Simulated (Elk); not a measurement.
# Band table of CaHg, speed of light × 100

```yaml
crystal:
  lattice:
    - [3.75465, 0.00000, 0.00000]
    - [0.00000, 3.75465, 0.00000]
    - [0.00000, 0.00000, 3.75465]
  atoms:
    - { symbol: Ca, position: [0.00000, 0.00000, 0.00000] }
    - { symbol: Hg, position: [0.50000, 0.50000, 0.50000] }
```

The cell is Materials Project entry mp-11286, used as a structure alone.

Computed with Elk 11.2.3 (with local patches); functional PBEsol, non-relativistic. Settings: a Γ-centred 8×8×8 k mesh, Fermi–Dirac smearing of 0.054 eV, R·Kmax = 7.5, lmax = 8, sphere radii Ca 2.64, Hg 3.08 bohr, no spin polarisation. Methods: all-electron APW+lo with Dirac cores.

This run: speed of light scaled by 100.

The speed of light is scaled for the sake of the experiment: × 100 is the non-relativistic limit, where spin–orbit splittings vanish.

Elk's basis wasn't converged run by run.

Path points, in fractions of the reciprocal vectors: Γ (0.000, 0.000, 0.000), X (0.000, 0.500, 0.000), M (0.500, 0.500, 0.000), R (0.500, 0.500, 0.500). The distance column jumps between branches of the path. Levels in eV from the Fermi level; bands 5 to 21, counted from the lowest band of the run. The gap is zero.

```
# k(1/Å) point b5 b6 b7 b8 b9 b10 b11 b12 b13 b14 b15 b16 b17 b18 b19 b20 b21
0.000 Γ -21.93 -21.93 -21.93 -9.17 -9.17 -8.78 -8.78 -8.78 -6.30 1.61 1.61 4.47 4.47 4.47 4.58 4.58 4.58
0.167 - -21.94 -21.93 -21.93 -9.16 -9.13 -8.79 -8.79 -8.78 -6.18 1.40 1.61 3.77 3.77 4.31 4.46 5.40 5.40
0.335 - -21.98 -21.93 -21.93 -9.15 -9.05 -8.82 -8.82 -8.77 -5.80 0.63 1.62 3.17 3.17 4.13 4.42 6.39 6.39
0.502 - -22.02 -21.93 -21.93 -9.13 -8.94 -8.85 -8.85 -8.77 -5.18 -0.59 1.64 2.71 2.71 4.38 4.42 7.51 7.51
0.669 - -22.06 -21.92 -21.92 -9.11 -8.88 -8.88 -8.85 -8.76 -4.34 -1.90 1.65 2.42 2.42 4.35 4.90 8.75 8.75
0.837 X -22.07 -21.92 -21.92 -9.11 -8.89 -8.89 -8.82 -8.76 -3.56 -2.84 1.65 2.32 2.32 4.34 5.15 8.96 9.77
1.004 - -22.07 -21.94 -21.92 -9.09 -8.92 -8.89 -8.80 -8.77 -3.51 -2.69 1.73 2.12 2.43 4.27 5.15 8.29 8.98
1.171 - -22.06 -21.97 -21.92 -9.04 -8.99 -8.90 -8.81 -8.74 -3.34 -2.25 1.54 1.89 2.72 4.10 5.15 7.42 7.62
1.339 - -22.06 -22.00 -21.91 -9.07 -9.01 -8.91 -8.87 -8.65 -3.04 -1.60 0.72 1.95 3.13 3.88 5.12 6.70 6.85
1.506 - -22.05 -22.03 -21.90 -9.13 -8.99 -8.92 -8.91 -8.56 -2.64 -0.88 -0.09 1.68 3.51 3.73 5.13 6.33 6.56
1.673 M -22.05 -22.05 -21.90 -9.16 -8.98 -8.93 -8.93 -8.53 -2.41 -0.48 -0.48 1.41 3.67 3.67 5.15 6.26 6.45
1.871 - -22.04 -22.04 -21.91 -9.12 -8.99 -8.92 -8.91 -8.57 -2.81 -0.53 -0.36 1.78 3.49 3.71 5.10 6.23 6.71
2.068 - -22.03 -22.02 -21.91 -9.04 -9.01 -8.89 -8.87 -8.70 -3.77 -0.23 -0.01 2.18 3.17 3.83 4.97 6.05 7.71
2.265 - -22.00 -21.99 -21.92 -9.05 -8.94 -8.87 -8.85 -8.82 -4.79 0.44 0.47 2.31 3.02 4.01 4.86 5.84 7.92
2.462 - -21.97 -21.96 -21.93 -9.11 -9.02 -8.85 -8.82 -8.79 -5.61 0.99 1.18 2.59 3.18 4.22 4.75 5.60 6.75
2.660 - -21.94 -21.94 -21.93 -9.15 -9.13 -8.80 -8.79 -8.78 -6.13 1.43 1.54 3.46 3.70 4.40 4.64 5.24 5.57
2.857 Γ -21.93 -21.93 -21.93 -9.17 -9.17 -8.78 -8.78 -8.78 -6.30 1.61 1.61 4.47 4.47 4.47 4.58 4.58 4.58
3.064 - -21.94 -21.94 -21.94 -9.14 -9.14 -8.79 -8.79 -8.79 -6.11 1.48 1.48 3.32 3.96 3.96 5.14 5.14 5.43
3.271 - -21.96 -21.95 -21.95 -9.05 -9.05 -8.83 -8.83 -8.82 -5.55 1.20 1.20 2.32 3.44 3.44 5.72 5.72 5.85
3.478 - -21.98 -21.97 -21.97 -8.93 -8.93 -8.90 -8.88 -8.88 -4.68 0.83 0.83 1.81 3.06 3.06 5.95 6.12 6.12
3.685 - -22.00 -22.00 -22.00 -8.99 -8.94 -8.94 -8.78 -8.78 -3.62 0.34 0.34 1.88 3.05 3.05 5.57 6.32 6.32
3.892 - -22.02 -22.02 -22.02 -9.04 -9.00 -9.00 -8.65 -8.65 -2.50 -0.18 -0.18 2.40 3.43 3.43 4.31 6.25 6.25
4.099 - -22.03 -22.03 -22.03 -9.05 -9.03 -9.03 -8.55 -8.55 -1.40 -0.57 -0.57 2.07 4.03 4.07 4.07 5.79 5.79
4.306 R -22.04 -22.04 -22.04 -9.05 -9.05 -9.05 -8.52 -8.52 -0.72 -0.72 -0.72 1.27 4.65 4.65 4.65 5.22 5.22
4.503 - -22.04 -22.03 -22.03 -9.05 -9.03 -9.03 -8.57 -8.53 -1.30 -0.70 -0.54 2.05 3.93 3.99 4.45 5.41 6.00
4.700 - -22.04 -22.01 -22.01 -9.06 -9.01 -8.98 -8.69 -8.58 -2.14 -0.82 -0.03 3.16 3.22 3.24 4.35 5.41 7.06
4.898 - -22.05 -21.98 -21.98 -9.04 -8.97 -8.92 -8.84 -8.66 -2.81 -1.35 0.69 2.57 3.09 3.30 5.33 5.53 7.67
5.095 - -22.06 -21.95 -21.95 -8.99 -8.98 -8.93 -8.84 -8.73 -3.25 -2.07 1.47 2.07 2.71 3.82 5.22 7.05 8.03
5.292 - -22.07 -21.93 -21.93 -9.08 -8.92 -8.90 -8.79 -8.78 -3.49 -2.63 1.76 2.09 2.42 4.23 5.16 8.45 8.50
5.489 X -22.07 -21.92 -21.92 -9.11 -8.89 -8.89 -8.82 -8.76 -3.56 -2.84 1.65 2.32 2.32 4.34 5.15 8.96 9.77
6.673 R -22.04 -22.04 -22.04 -9.05 -9.05 -9.05 -8.52 -8.52 -0.72 -0.72 -0.72 1.27 4.65 4.65 4.65 5.22 5.22
6.882 - -22.04 -22.04 -22.02 -9.06 -9.03 -9.03 -8.59 -8.52 -1.23 -0.68 -0.68 2.17 3.56 4.43 4.43 5.23 5.88
7.091 - -22.04 -22.04 -21.97 -9.10 -8.99 -8.99 -8.75 -8.52 -1.88 -0.59 -0.59 2.41 3.89 4.03 4.03 5.20 6.15
7.300 - -22.05 -22.05 -21.93 -9.14 -8.95 -8.95 -8.92 -8.53 -2.28 -0.51 -0.51 1.66 3.76 3.76 5.17 5.63 6.23
7.509 M -22.05 -22.05 -21.90 -9.16 -8.98 -8.93 -8.93 -8.53 -2.41 -0.48 -0.48 1.41 3.67 3.67 5.15 6.26 6.45
```

Run time: the Elk run behind this (2 atoms in its input) took 17 s of wall time on one thread of Arm Neoverse V2. Launch command: `OMP_NUM_THREADS=1 elk`. The host was shared with other jobs.
